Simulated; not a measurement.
## Rb₃Sr: computed properties

Computed with DFT PBE, scalar-relativistic, plane waves, PAW.

Plane waves to 420 eV, a k mesh through Γ of 8×8×8 on the computed 4-atom cell and Gaussian smearing (0.10 eV); no spin polarisation.

The structure is relaxed at this level of theory with its symmetry kept. Whether it is the stable form of this composition wasn't checked.

```xyz
4
Lattice="0.0000 5.4403 5.4403 5.4403 0.0000 5.4403 5.4403 5.4403 0.0000" Properties=species:S:1:pos:R:3 pbc="T T T"
Rb    2.7201    2.7201    2.7201
Rb    8.1604    8.1604    8.1604
Rb    5.4403    5.4403    5.4403
Sr    0.0000    0.0000    0.0000
```

| Item | Value |
| --- | --- |
| Space group | Fm-3m (No. 225) |
| Volume per atom | 80.51 Å³ |
| Formation energy from the elements' standard states (uncorrected) | +0.128 eV/atom |
| Kohn–Sham band gap | none (metal) |
| Density of states at the Fermi level | 4.62 states/eV per cell |
| Löwdin character within 0.5 eV of the Fermi level | Rb 5s 64 %, Sr 5s 11 %, unprojected 24 % |
| Bulk modulus | 4.0 GPa |
| Its pressure derivative | 3.7 |
| Bader charges (e) | Rb (2 in the cell) 0.36, Rb (1 in the cell) 0.37, Sr (1 in the cell) -1.09 |

Cost: 11 of the runs behind this took 2.9 to 94 s of wall time each (median 17 s), on one thread (processor not recorded). For example: PBE single point (8 runs), 13 to 94 s each; PBE cell relaxation, 34 s. Each time covers all that its run computed. The program was a development build.
